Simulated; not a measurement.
Crystal: ZrO2.

```
Zr O
1.0
     5.26000    0.00000    0.00000
     0.00000    5.06800    0.00000
     0.00000    0.00000    5.07700
Zr O
4 8
Direct
  0.53000 0.73300 0.25000
  0.47000 0.26700 0.75000
  0.03000 0.26700 0.25000
  0.97000 0.73300 0.75000
  0.72900 0.46300 0.50000
  0.27100 0.53700 0.00000
  0.22900 0.53700 0.50000
  0.77100 0.46300 0.00000
  0.86100 0.93200 0.39400
  0.13900 0.06800 0.89400
  0.36100 0.06800 0.39400
  0.63900 0.93200 0.89400
```

Measurements of this composition are mostly on another form, of space group No. 14.

```yaml
Program: an electronic-structure code
Task: relaxation of cell and atoms
Functional: PBE
Potentials_or_basis: built-in PAW
Cutoff: "420 eV (not typed: the program's choice for these potentials)"
k_mesh: 5 × 5 × 5
Occupations: fermi-dirac, width 0.05 eV
Spin: no spin polarisation
```

At the start: volume 11.28 Å³/atom.

**Question.** Where does the relaxation end?

**Answer.** It ends after 9 steps and the volume is 11.60 Å³/atom (+2.8 %); space group Pca2_1 (No. 29, to 0.05 Å).

Step by step:
```csv
step,energy change (eV),largest force (eV/Å),volume (Å³)
1,0.0000,0.2359,135.34
2,-0.0553,0.0956,139.59
3,-0.0635,0.0927,138.97
4,-0.0630,0.0831,139.13
5,-0.0671,0.0343,138.79
6,-0.0667,0.0112,139.00
7,-0.0851,0.0107,139.00
8,-0.0845,0.0070,139.18
9,-0.0852,0.0070,139.18
```

Final structure:
```xyz
12
Lattice="5.3237 0.0000 0.0000 0.0000 5.0980 0.0000 0.0000 0.0000 5.1280" Properties=species:S:1:pos:R:3 pbc="T T T"
Zr    2.8248    3.7430    1.2825
Zr    2.4989    1.3550    3.8465
Zr    0.1629    1.3550    1.2825
Zr    5.1608    3.7430    3.8465
O     3.8650    2.3726    2.5564
O     1.4587    2.7254   -0.0076
O     1.2031    2.7254    2.5564
O     4.1206    2.3726   -0.0076
O     4.6020    4.7665    2.0276
O     0.7217    0.3315    4.5916
O     1.9401    0.3315    2.0276
O     3.3836    4.7665    4.5916
```

Caveat: the plane-wave basis is chosen anew once the cell has moved, so the energies of steps on either side of that aren't comparable; the pressure holds a Pulay correction of +0.7 GPa for the finite cutoff.

Cost: the PBE cell relaxation behind this (12 atoms in its input) needed 57 s on 4 threads of Arm Neoverse V2, with a peak memory of 0.57 GiB. Launch command: `dft run input.yaml --threads 4 --pin off --max-ram 11264MiB --backend cpu --events-out ev --progress --plain --runs-dir out`. The host was shared with other jobs. The program was a development build.
